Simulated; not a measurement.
## Si2W: the effect of functional

Crystal: Si2W.

```
W Si
1.0
     4.61685    0.00000    0.00000
    -2.30843    3.99831    0.00000
     0.00000    0.00000    6.65322
W Si
3 6
Direct
  0.50000 0.00000 0.50000
  0.50000 0.50000 0.83333
  0.00000 0.50000 0.16667
  0.32725 0.16363 0.16667
  0.83637 0.16363 0.83333
  0.16363 0.32725 0.50000
  0.67275 0.83637 0.16667
  0.16363 0.83637 0.83333
  0.83637 0.67275 0.50000
```

Measurements of this composition are mostly on another form, of space group No. 139.

Alike in all runs:

* Program: an electronic-structure code
* Task: band structure
* Potentials or basis: all-electron LAPW, scalar-relativistic
* Cutoff: 223 eV (chosen from the basis error)
* Basis error allowed: 0.002 eV/atom
* k mesh: 7 × 7 × 4
* Occupations: fermi-dirac, width 0.05 eV
* Spin: no spin polarisation

Q: One run gave: pressure -9.3 GPa; largest force 0.06 eV/Å. Which functional did it use?
A. LDA
B. r2SCAN
C. PBEsol

A: A.

```csv
functional,pressure (GPa),largest force (eV/Å)
PBEsol,-5.6,0.04
LDA,-9.3,0.06
r2SCAN,-5.2,0.01
```

Wall-clock times with 9 atoms in the input: LDA band structure, 18 s; PBEsol band structure, 19 s; r2SCAN band structure, 20 s. They ran on 8 threads of Intel Xeon 6975P-C (Granite Rapids). Each time covers all that its run computed. The hosts were shared, and the program was a development build.
